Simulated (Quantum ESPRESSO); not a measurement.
# AlCu3: equation of state with PBE

The system is AlCu3.

```xyz
4
Lattice="0.0000 2.8880 2.8880 2.8880 0.0000 2.8880 2.8880 2.8880 0.0000" Properties=species:S:1:pos:R:3 pbc="T T T"
Cu    4.3320    4.3320    4.3320
Cu    1.4440    1.4440    1.4440
Cu    2.8880    2.8880    2.8880
Al    0.0000    0.0000    0.0000
```

The cell comes from a database or a generator and needn't be the stable form of this composition.

```json
{
 "Program": "Quantum ESPRESSO 7.5",
 "Task": "equation of state",
 "Functional": "PBE",
 "Potentials or basis": "SSSP 1.3 efficiency PBE",
 "Cutoff": "748 eV",
 "Density cutoff": "5987 eV",
 "k mesh": "8 × 8 × 8",
 "Occupations": "fermi-dirac, width 0.05 eV",
 "Spin": "no spin polarisation"
}
```

* Equilibrium volume: 12.54 Å³/atom
* Bulk modulus: 134 GPa
* Pressure derivative of the bulk modulus: 4.7

Energy against volume, from the lowest point:
```
volume (Å³/atom)  energy (meV/atom)
          11.321              59.82
          11.562              36.96
          11.803              20.16
          12.044               8.77
          12.285               2.22
          12.526               0.00
          12.767               1.69
```

All runs of the series together: 8.1 min on 1 thread of Arm Neoverse V1, with other jobs on the host.
